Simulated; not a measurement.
Run this with the DFT code, driven from Python and show what comes out.

`nih.py`
```python
"""Magnetic orders of NiH compared."""

import warnings

import dft as az
import numpy as np


def count_gap(report):
    # lowest empty less highest filled band, counting bands; zero where they overlap
    return max(report.get("gap_by_band_count_ev") or 0.0, 0.0)

CELL = [
    (0.0, 3.67734, 3.67734),
    (1.83867, 0.0, 1.83867),
    (1.83867, 1.83867, 0.0),
]
ATOMS = [
    ("Ni", (0.0, 0.0, 0.0)),
    ("H", (0.25, 0.5, 0.5)),
    ("Ni", (0.5, 0.0, 0.0)),
    ("H", (0.75, 0.5, 0.5)),
]


def ordered(moments):
    crystal = az.Crystal(lattice=az.Lattice.of(CELL))
    for (symbol, position), moment in zip(ATOMS, moments):
        crystal = crystal.atom(symbol, position, moment=moment or None)
    return crystal


def main() -> None:
    warnings.simplefilter("ignore", az.DeckWarning)

    # starting moments in muB, one an atom
    orders = {
        "FM": [1.2, 0, 1.2, 0],
        "AFM": [1.2, 0, -1.2, 0],
    }

    rows = []
    for label, moments in orders.items():
        base = (
            ordered(moments).calculation()
            .functional("lda")
            .basis(420)
            .kpoints(14)
            .occupations("Fermi-Dirac", width=0.15)
            .spin("collinear")
            .band_table()
        )
        r = base.run(threads=1).report
        rows.append((label, r["free_energy_ev"], r["magnetization_mub"], r["absolute_magnetization_mub"], max(abs(m) for m in r["site_moments_mub"]), count_gap(r)))
        print(label, "site moments:", [round(m, 2) for m in r["site_moments_mub"]])

    lowest = min(row[1] for row in rows)
    rows = [(row[0], 1000 * (row[1] - lowest) / 2, *row[2:]) for row in sorted(rows, key=lambda row: row[1])]
    lines = [",".join(["order", "meV/magnetic atom", "net muB", "absolute muB", "largest site muB", "gap by band count eV"])] + [",".join(f"{v:.4f}" if isinstance(v, float) else str(v) for v in row) for row in rows]
    print("\n".join(lines))
    with open("orders.csv", "w") as handle:
        handle.write("\n".join(lines) + "\n")
    print("lowest of these starts:", rows[0][0])


if __name__ == "__main__":
    main()
```

Output of `python nih.py`:
```text
RunWarning: the starting moments were not kept: the SCF closed with an absolute magnetisation of 6.9e-7 μB, where they sum to 2.4 μB in size (2 sites). That is at most 0.1 of that sum. Measured as dr2_m measures the in/out step, that magnetisation stands 2.8e-13 eV from none, at or under the dr2_threshold of 1.0e-7 eV: it is no larger than a step whose dr2_m would equal this threshold. The system may hold no moment; this SCF shows only that its start led to no more than that. To try another [...]
FM site moments: [0.0, 0.0, 0.0, 0.0]
AFM site moments: [-0.0, 0.0, 0.0, -0.0]
order,meV/magnetic atom,net muB,absolute muB,largest site muB,gap by band count eV
AFM,0.0000,0.0000,0.0000,0.0000,0.0000
FM,0.0000,0.0000,0.0000,0.0000,0.0000
lowest of these starts: AFM
```
(Warnings from the package without file and line, shortened, repeats left out.)

The SCF didn't keep the moments it started from (some shrank, vanished or turned); what is printed is the state reached. The smearing is wide enough that free energy and stress hold a thermal part of the electrons. A gap by band count of zero or less means overlapping bands, a metal. The structure comes from a database of computed cells and needn't be a stable or known phase. Levels are Kohn-Sham eigenvalues on this mesh. Each row is the state reached from that start at the given structure, not necessarily the lowest of its order; other orders weren't tried. The script silences the warnings on its input, which a real study should read. The whole script took 110 s on 1 thread of Arm Neoverse N1 (shared host), peak memory 0.68 GiB.
